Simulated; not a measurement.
# ThS: convergence with the PAW cutoff

Aim: hold ThS and all else fixed and vary the PAW cutoff, to see how far energy and properties move.

Computed with an electronic-structure code (DFT, PBE, PAW with the program's default frozen-core files, scalar-relativistic, unless a step's input says otherwise).

### Step 1. The starting structure

It takes space group Fm-3m (No. 225, cubic). The conventional cell has a = 5.682 Å, b = 5.682 Å, c = 5.682 Å, α = 90.00°, β = 90.00°, γ = 90.00°. Th (site symmetry m-3m) has 6 S at 2.84 Å as nearest neighbours. S (site symmetry m-3m) is surrounded by 6 Th at 2.84 Å.

Structure file:

```
CELL_PARAMETERS angstrom
0.00000 2.84100 2.84100
2.84100 0.00000 2.84100
2.84100 2.84100 0.00000
ATOMIC_POSITIONS crystal
Th 0.00000 0.00000 0.00000
S 0.50000 0.50000 0.50000
```

The cell comes from a crystallographic database entry that wasn't checked; take it as a given geometry, which may be far from equilibrium.

Atoms are numbered in the order of the input: Th1, S2.

### Step 2. With PAW files, cutoff 150 eV

input.yaml

```yaml
crystal:
  lattice:
    - [0.0, 2.841, 2.841]
    - [2.841, 0.0, 2.841]
    - [2.841, 2.841, 0.0]
  atoms:
    - { symbol: Th, position: [0.0, 0.0, 0.0] }
    - { symbol: S, position: [0.5, 0.5, 0.5] }
kpoints:
  mp_grid: { grid: [7, 7, 7] }
scf:
  occupations: { method: fermi_dirac, width: 0.03 }
hamiltonian:
  xc: pbe
  pseudopotentials: { kind: paw }
output:
  forces: true
  stress: true
  eigenvalues: true
  efg: { contact_densities: true }
basis:
  ecutwfc: 150
```

Run with:

```sh
$ dft run input.yaml --threads 1 --pin off --max-ram 2048MiB --backend cpu --events-out ev --progress --plain --runs-dir out
```

Log (excerpt; [...] marks lines left out):

```text
Warning: basis.ecutwfc = 150 eV is below the records' recommended 420 eV, and the density's cutoff is lower with it unless basis.ecutrho_ratio is high enough to keep the records' density cutoff: compare with a run at a higher cutoff
Th: output.efg is read without spin–orbit coupling, which moves field gradients at and beside such atoms by some per cent and up to a factor of two; PAW files take it under magnetization.noncollinear and magnetization.spin_orbit
[...]
Pseudopotentials: kind: paw
Pseudopotential: Th, paw, valence charge 12, recommended cutoff 420 eV (normal)
Pseudopotential: S, paw, valence charge 6, recommended cutoff 420 eV (normal)
Functional definition: PBE
[...]
Crystal: 2 atoms, lattice volume = 45.861 Å³
Basis set: ecut = 150 eV, 181 PW (Γ), exchange–correlation on 36×36×36 points (8 copies of the dense FFT grid, shifted against one another)
Bands: 13, of which v1, the nominal top of the filled ones, is band 9 counted from 1 (8 counted from 0)
Symmetry: 48 space group operations
Space group: Fm-3m (ITA 225), of the structure as read, at distance tolerance 3.6e-5 Å
k-points: 20 of 343
[...]
SCF iter   1: F=—  HF=-14132.973400 eV  |F-HF|=—  |Δ(HF+E_count)|=         —  Δρ=3.57e-2  dr2=4.93e-1  ethr=1.77e-3  ⟨swp⟩=6.2  Hψ=3127  notcnv=0  defer=1
[...]
SCF iter   7: F=-14132.758141 eV  HF=-14132.758141 eV  |F-HF|=7.82e-11  |Δ(HF+E_count)|=   2.43e-8  Δρ=1.39e-6  dr2=3.55e-10  ethr=4.74e-10  ⟨swp⟩=2.0  Hψ=959  notcnv=0
[...]
SCF converged after 7 iterations
Free energy (F): -14132.758141 eV
[...]
E sigma→0 (E₀):  -14132.757912 eV
Entropy (-TS):   -0.000459 eV (-0.229 meV/atom)
Fermi energy:    16.012064 eV
[...]
--- Forces (eV/Å), atoms counted from 1 ---
  atom   1  Th     0.00000000     0.00000000     0.00000000
  atom   2  S      0.00000000     0.00000000    -0.00000000
[...]
--- Stress (GPa, compression-positive) ---
        3.889940      -0.000000       0.000000
       -0.000000       3.889940       0.000000
        0.000000      -0.000000       3.889940
  P = ⅓ Tr σ = 3.8899 GPa (38.899 kbar)
--- PAW observables at the nuclei: V_zz in 10²¹ V/m², potentials from the cell's mean, atoms counted from 1 ---
  atom   1  Th V_zz =    +0.000000   η = 0.0000   by run symmetry: forbidden
            electrostatic potential = -20421.657643 V   contact ρ = 31074632.692389 e/Å³
  atom   2  S  V_zz =    +0.000000   η = 0.0000   by run symmetry: forbidden
            electrostatic potential = -1642.286226 V   contact ρ = 19763.573846 e/Å³
--- Band table (eV; the first three rows and the last of 20) ---
  k-point 0: bands = ["-24.3531", "-3.0076", "-3.0076", "-3.0076", "0.6997", "11.5435", "11.5435", "11.5435", "14.6923", "14.6923", "14.6923", "15.9612", "15.9612", "16.3023", "19.0573", "26.8901", "26.8901"]
[...]
```

It took 2.1 s on 1 thread of Intel Xeon 6975P-C (Granite Rapids), shared host; peak memory 0.53 GiB.

This run gives: pressure 3.89 GPa; no gap.

### Step 3. With PAW files, cutoff 250 eV

input.yaml: that of step 2 with these lines changed.

```diff
@@ -21,2 +21,2 @@
 basis:
-  ecutwfc: 150
+  ecutwfc: 250
```

Run with:

```sh
$ dft run input.yaml --threads 1 --pin off --max-ram 2048MiB --backend cpu --events-out ev --progress --plain --runs-dir out
```

Log (excerpt; [...] marks lines left out):

```text
Warning: basis.ecutwfc = 250 eV is below the records' recommended 420 eV, and the density's cutoff is lower with it unless basis.ecutrho_ratio is high enough to keep the records' density cutoff: compare with a run at a higher cutoff
Th: output.efg is read without spin–orbit coupling, which moves field gradients at and beside such atoms by some per cent and up to a factor of two; PAW files take it under magnetization.noncollinear and magnetization.spin_orbit
[...]
[... 4 set-up lines as earlier in the session ...]
[...]
Crystal: 2 atoms, lattice volume = 45.861 Å³
Basis set: ecut = 250 eV, 411 PW (Γ), exchange–correlation on 48×48×48 points (8 copies of the dense FFT grid, shifted against one another)
Bands: 13, of which v1, the nominal top of the filled ones, is band 9 counted from 1 (8 counted from 0)
[...]
E sigma→0 (E₀):  -14138.924968 eV
Entropy (-TS):   -0.005066 eV (-2.533 meV/atom)
Fermi energy:    15.296466 eV
[...]
--- Forces (eV/Å), atoms counted from 1 ---
  atom   1  Th    -0.00000000     0.00000000     0.00000000
  atom   2  S      0.00000000     0.00000000    -0.00000000
[...]
--- Stress (GPa, compression-positive) ---
        2.343694      -0.000000      -0.000000
       -0.000000       2.343694       0.000000
       -0.000000       0.000000       2.343694
  P = ⅓ Tr σ = 2.3437 GPa (23.437 kbar)
--- PAW observables at the nuclei: V_zz in 10²¹ V/m², potentials from the cell's mean, atoms counted from 1 ---
  atom   1  Th V_zz =    +0.000000   η = 0.0000   by run symmetry: forbidden
            electrostatic potential = -20420.565945 V   contact ρ = 31074541.227155 e/Å³
  atom   2  S  V_zz =    -0.000000   η = 0.0000   by run symmetry: forbidden
            electrostatic potential = -1642.687099 V   contact ρ = 19764.883811 e/Å³
--- Band table (eV; the first three rows and the last of 20) ---
  k-point 0: bands = ["-24.8108", "-2.4883", "-2.4883", "-2.4883", "0.2559", "11.0063", "11.0063", "11.0063", "14.6421", "14.6421", "14.6421", "15.8702", "15.8702"]
[...]
```

Run time: 2.1 s. Hardware: 1 thread of Intel Xeon 6975P-C (Granite Rapids), shared host; peak memory 0.54 GiB.

This run gives: pressure 2.34 GPa; no gap.

### Step 4. With PAW files, cutoff 300 eV

input.yaml: that of step 3 with these lines changed.

```diff
@@ -21,2 +21,2 @@
 basis:
-  ecutwfc: 250
+  ecutwfc: 300
```

Run with:

```sh
$ dft run input.yaml --threads 1 --pin off --max-ram 2048MiB --backend cpu --events-out ev --progress --plain --runs-dir out
```

Log (excerpt; [...] marks lines left out):

```text
Warning: basis.ecutwfc = 300 eV is below the records' recommended 420 eV, and the density's cutoff is lower with it unless basis.ecutrho_ratio is high enough to keep the records' density cutoff: compare with a run at a higher cutoff
Th: output.efg is read without spin–orbit coupling, which moves field gradients at and beside such atoms by some per cent and up to a factor of two; PAW files take it under magnetization.noncollinear and magnetization.spin_orbit
[...]
[... 4 set-up lines as earlier in the session ...]
[...]
Crystal: 2 atoms, lattice volume = 45.861 Å³
Basis set: ecut = 300 eV, 537 PW (Γ), exchange–correlation on 48×48×48 points (8 copies of the dense FFT grid, shifted against one another)
Bands: 13, of which v1, the nominal top of the filled ones, is band 9 counted from 1 (8 counted from 0)
[...]
E sigma→0 (E₀):  -14139.373898 eV
Entropy (-TS):   -0.004933 eV (-2.467 meV/atom)
Fermi energy:    15.249153 eV
[...]
--- Forces (eV/Å), atoms counted from 1 ---
  atom   1  Th    -0.00000000     0.00000000    -0.00000000
  atom   2  S      0.00000000    -0.00000000    -0.00000000
[...]
--- Stress (GPa, compression-positive) ---
        1.874558      -0.000000      -0.000000
       -0.000000       1.874558       0.000000
       -0.000000       0.000000       1.874558
  P = ⅓ Tr σ = 1.8746 GPa (18.746 kbar)
--- PAW observables at the nuclei: V_zz in 10²¹ V/m², potentials from the cell's mean, atoms counted from 1 ---
  atom   1  Th V_zz =    -0.000000   η = 0.0000   by run symmetry: forbidden
            electrostatic potential = -20420.496568 V   contact ρ = 31074530.197586 e/Å³
  atom   2  S  V_zz =    +0.000000   η = 0.0000   by run symmetry: forbidden
            electrostatic potential = -1642.670925 V   contact ρ = 19764.998891 e/Å³
--- Band table (eV; the first three rows and the last of 20) ---
  k-point 0: bands = ["-24.7327", "-2.4453", "-2.4453", "-2.4453", "0.2281", "10.9908", "10.9908", "10.9908", "14.6219", "14.6219", "14.6219", "15.8464", "15.8464"]
[...]
```

It took 2.1 s on 1 thread of Intel Xeon 6975P-C (Granite Rapids), shared host; peak memory 0.55 GiB.

Read from it: pressure 1.87 GPa; no gap.

### Step 5. With PAW files, cutoff 350 eV

input.yaml: that of step 4 with these lines changed.

```diff
@@ -20,3 +20,7 @@
   efg: { contact_densities: true }
+  write_density: true
+  write_potential: true
+  elf: true
+  volumetric_format: npy
 basis:
-  ecutwfc: 300
+  ecutwfc: 350
```

Run with:

```sh
$ dft run input.yaml --threads 1 --pin off --max-ram 2048MiB --backend cpu --events-out ev --progress --plain --runs-dir out
```

Log (excerpt; [...] marks lines left out):

```text
Warning: basis.ecutwfc = 350 eV is below the records' recommended 420 eV, and the density's cutoff is lower with it unless basis.ecutrho_ratio is high enough to keep the records' density cutoff: compare with a run at a higher cutoff
Th: output.efg is read without spin–orbit coupling, which moves field gradients at and beside such atoms by some per cent and up to a factor of two; PAW files take it under magnetization.noncollinear and magnetization.spin_orbit
[...]
[... 4 set-up lines as earlier in the session ...]
[...]
Crystal: 2 atoms, lattice volume = 45.861 Å³
Basis set: ecut = 350 eV, 701 PW (Γ), exchange–correlation on 50×50×50 points (8 copies of the dense FFT grid, shifted against one another)
Bands: 13, of which v1, the nominal top of the filled ones, is band 9 counted from 1 (8 counted from 0)
[...]
E sigma→0 (E₀):  -14139.446549 eV
Entropy (-TS):   -0.004899 eV (-2.450 meV/atom)
Fermi energy:    15.240193 eV
[...]
--- Forces (eV/Å), atoms counted from 1 ---
  atom   1  Th    -0.00000000     0.00000000     0.00000000
  atom   2  S      0.00000000    -0.00000000    -0.00000000
[...]
--- Stress (GPa, compression-positive) ---
        2.062998      -0.000000      -0.000000
        0.000000       2.062998      -0.000000
       -0.000000       0.000000       2.062998
  P = ⅓ Tr σ = 2.0630 GPa (20.630 kbar)
--- PAW observables at the nuclei: V_zz in 10²¹ V/m², potentials from the cell's mean, atoms counted from 1 ---
  atom   1  Th V_zz =    +0.000000   η = 0.0000   by run symmetry: forbidden
            electrostatic potential = -20420.452021 V   contact ρ = 31074529.278006 e/Å³
  atom   2  S  V_zz =    -0.000000   η = 0.0000   by run symmetry: forbidden
            electrostatic potential = -1642.663131 V   contact ρ = 19765.022112 e/Å³
--- Band table (eV; the first three rows and the last of 20) ---
  k-point 0: bands = ["-24.7181", "-2.4406", "-2.4406", "-2.4406", "0.2259", "10.9911", "10.9911", "10.9911", "14.6165", "14.6165", "14.6165", "15.8410", "15.8410"]
[...]
```

Run time: 2.4 s. Hardware: 1 thread of Intel Xeon 6975P-C (Granite Rapids), shared host; peak memory 0.54 GiB.

In short: pressure 2.06 GPa; no gap.

### Step 6. With PAW files, cutoff 800 eV

input.yaml: that of step 5 with these lines changed.

```diff
@@ -20,7 +20,3 @@
   efg: { contact_densities: true }
-  write_density: true
-  write_potential: true
-  elf: true
-  volumetric_format: npy
 basis:
-  ecutwfc: 350
+  ecutwfc: 800
```

Run with:

```sh
$ dft run input.yaml --threads 1 --pin off --max-ram 2048MiB --backend cpu --events-out ev --progress --plain --runs-dir out
```

Log (excerpt; [...] marks lines left out):

```text
Th: output.efg is read without spin–orbit coupling, which moves field gradients at and beside such atoms by some per cent and up to a factor of two; PAW files take it under magnetization.noncollinear and magnetization.spin_orbit
[...]
[... 4 set-up lines as earlier in the session ...]
[...]
Crystal: 2 atoms, lattice volume = 45.861 Å³
Basis set: ecut = 800 eV, 2397 PW (Γ), exchange–correlation on 80×80×80 points (8 copies of the dense FFT grid, shifted against one another)
Bands: 13, of which v1, the nominal top of the filled ones, is band 9 counted from 1 (8 counted from 0)
[... 2 set-up lines as earlier in the session ...]
k-points: 20 of 343
[...]
--- Forces (eV/Å), atoms counted from 1 ---
  atom   1  Th    -0.00000000     0.00000000     0.00000000
  atom   2  S      0.00000000    -0.00000000    -0.00000000
[...]
--- Stress (GPa, compression-positive) ---
        2.037079      -0.000000       0.000000
       -0.000000       2.037079      -0.000000
        0.000000       0.000000       2.037079
  P = ⅓ Tr σ = 2.0371 GPa (20.371 kbar)
--- PAW observables at the nuclei: V_zz in 10²¹ V/m², potentials from the cell's mean, atoms counted from 1 ---
  atom   1  Th V_zz =    -0.000000   η = 0.0000   by run symmetry: forbidden
            electrostatic potential = -20420.430333 V   contact ρ = 31074529.774986 e/Å³
  atom   2  S  V_zz =    +0.000000   η = 0.0000   by run symmetry: forbidden
            electrostatic potential = -1642.664844 V   contact ρ = 19765.026615 e/Å³
--- Band table (eV; the first three rows and the last of 20) ---
  k-point 0: bands = ["-24.7179", "-2.4406", "-2.4406", "-2.4406", "0.2259", "10.9904", "10.9904", "10.9904", "14.6147", "14.6147", "14.6147", "15.8396", "15.8396"]
[...]
```

Wall time 2.8 s (1 thread of Intel Xeon 6975P-C (Granite Rapids), shared host); peak memory 0.63 GiB.

In short: pressure 2.04 GPa; no gap.

### Step 7. The sweep in one table

| cutoff (eV) | energy from the last row (meV/atom) | pressure (GPa) | SCF cycles, all passes | time |
| --- | --- | --- | --- | --- |
| 150 | 3349.66 | 3.89 | 7 | 2.1 s |
| 250 | 266.13 | 2.34 | 6 | 2.1 s |
| 300 | 41.66 | 1.87 | 6 | 2.1 s |
| 350 | 5.34 | 2.06 | 7 | 2.4 s |
| 800 | 0.00 | 2.04 | 7 | 2.8 s |

Energies are those extrapolated to zero smearing.

### Step 8. Results

| quantity | value |
| --- | --- |
| energy error of the loosest run (PAW) | 3349.7 meV/atom |
| within 1 meV/atom from | no run before the tightest |
| pressure, lowest to highest (PAW) | 1.87 to 3.89 GPa |

At the loosest setting in the table the energy misses the tightest run by 3349.7 meV/atom; even the run before the tightest is more than 1 meV/atom away, so the sweep hasn't shown convergence. The energy falls at every step, as a growing basis should make it. The pressure spans 2.02 GPa (PAW). Spin-orbit coupling is left out, though the cell holds Th; in elements this heavy it can shift bands and gaps by tenths of an eV.
